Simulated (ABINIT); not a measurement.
The system is SiC (Moissanite 3C).

```xyz
2
Lattice="0.0000 2.1790 2.1790 2.1790 0.0000 2.1790 2.1790 2.1790 0.0000" Properties=species:S:1:pos:R:3 pbc="T T T"
Si    0.0000    0.0000    0.0000
C     3.2685    3.2685    3.2685
```

Program: ABINIT 10.8.3 (patched build). Alike in all runs: task band structure; no spin polarisation; cell as given; k mesh 10 × 10 × 10; smearing fermi-dirac 0.05 eV. Hardware: 1 thread of AMD EPYC 9R45 96-Core Processor (Zen 5), on a shared host.

Question: Order these runs on this cell by their wall time, lowest first.
A. level RPBE; potentials or basis PseudoDojo NC SR PBE v0.4.1 standard; cutoff (eV) 1116
B. level SCAN; potentials or basis SG15 NC PBE v1.2; cutoff (eV) 1333
C. level r2SCAN; potentials or basis PseudoDojo NC SR PBE v0.4.1 standard; cutoff (eV) 1333

Answer: A (22 s), B (160 s), C (410 s).

Caveats: a meta-GGA on potentials with a model core is unreliable (some runs).

Runs at the PBE level aren't shown here.
